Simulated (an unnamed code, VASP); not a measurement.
One calculation of Al3Cu, two programs

```xyz
4
Lattice="2.7784 0.0000 0.0000 0.0000 2.7784 0.0000 0.0000 0.0000 7.5134" Properties=species:S:1:pos:R:3 pbc="T T T"
Cu    0.0000    0.0000    0.0000
Al    1.3892    1.3892    5.8145
Al    1.3892    1.3892    1.6989
Al    0.0000    0.0000    3.7567
```

The cell comes from a database or a generator and needn't be the stable form of this composition.

Alike in both runs: task single point; functional PBEsol; k mesh 10 × 10 × 4; occupations fermi-dirac, width 0.05 eV; no spin polarisation.

```csv
,VASP,unnamed code
version,VASP 6.6.1,unnamed code
potentials or method,"VASP PAW PBE potentials, release 64 (Cu, Al), cutoff 520 eV","all-electron LAPW, scalar-relativistic"
```

VASP gave:

- gap on the k mesh at the Fermi level (eV): none
- pressure (GPa): 1.3
- largest component of the traceless stress (GPa): 0.74
- rms of the force components (eV/Å): 0.077

**Question.** Estimate the unnamed code's values.

**Answer.** gap on the k mesh at the Fermi level (eV): none; pressure (GPa): 1.0; largest component of the traceless stress (GPa): 0.75; rms of the force components (eV/Å): 0.085.

Atom by atom the forces differ by 0.008 eV/Å (rms over components). A gap of «none» marks a metal or a gap that the smearing closes. The unnamed code ran all-electron here, so the differences hold the error of VASP's frozen core and of both bases.

Caveats: the PAW data sets were made with another functional, which shifts forces and pressure a little (VASP).

Cost of the runs:

|  | VASP | unnamed code |
| --- | --- | --- |
| wall time | not given | 20 s |
| run on | 1 core | 2 threads |
| processor | Intel Xeon 6975P-C (Granite Rapids) | Arm Neoverse V1 |
| launch command | `mpirun -np 1 vasp_std > vasp.out` | `dft run input.yaml --threads 2 --pin off --max-ram 8192MiB --backend cpu --events-out ev --progress --plain --runs-dir out` |

Each run was timed once on a host shared with other jobs, which can slow it. A time includes anything else that the run computed. The unnamed code was a development build. These times show the scale of the cost.
